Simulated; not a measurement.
## Ba3CaTa2O9 — coordination and 17O quadrupole coupling

Cell: a computed structure from the Materials Project (it need not be an observed phase), taken as it stands.

```cif
data_Ba3CaTa2O9
_symmetry_space_group_name_H-M 'P-3m1'
_symmetry_Int_Tables_number 164
_cell_length_a 5.9733
_cell_length_b 5.9733
_cell_length_c 7.3680
_cell_angle_alpha 90.000
_cell_angle_beta 90.000
_cell_angle_gamma 120.000
loop_
_atom_site_label
_atom_site_type_symbol
_atom_site_symmetry_multiplicity
_atom_site_Wyckoff_symbol
_atom_site_fract_x
_atom_site_fract_y
_atom_site_fract_z
Ba1 Ba 2 d 0.6667 0.3333 0.3323
Ba3 Ba 1 a 0.0000 0.0000 0.0000
Ca Ca 1 b 0.0000 0.0000 0.5000
Ta Ta 2 d 0.6667 0.3333 0.8317
O7 O 6 i 0.1772 0.8228 0.3132
O9 O 3 e 0.5000 0.5000 0.0000
```

One atom of each set is listed.

All values are calculated (DFT, PBE, plane waves and PAW, scalar-relativistic, 420 eV cutoff, Γ-centred 5×5×4 k-points, Fermi–Dirac smearing 0.02 eV), not measured.

Q(17O) = -25.58 mb.

Q: Rank these O sites by |C_Q|, smallest first.
A. O9: 2 Ta at 2.12 Å, angle 180°; also 4 Ba at 2.99 Å
B. O7: 1 Ta at 1.94 Å, 1 Ca at 2.29 Å, angle 177°; also 4 Ba at 2.95–3.07 Å

A: B (0.700 MHz, η = 0.07), A (1.38 MHz, η = 0.11).

At O7 V_zz points along the shorter of its two bonds, to Ta (within 12°). Like point charges on the first shell alone (each adding as 1/d³) would put O7 above O9: the kind of neighbour, the covalent part of each bond and the atoms beyond the first shell count as well.

Without spin–orbit coupling the gradients at and beside Ta can be off by some per cent, at some sites by more.

Run time: the run behind this (15 atoms in its input) took 35 s on one thread of Arm Neoverse V1. Command: `dft run input.yaml --threads 1 --pin off --max-ram 2560MiB --backend cpu --events-out ev --progress --plain --runs-dir out`. The host was shared, and the program was a development build.
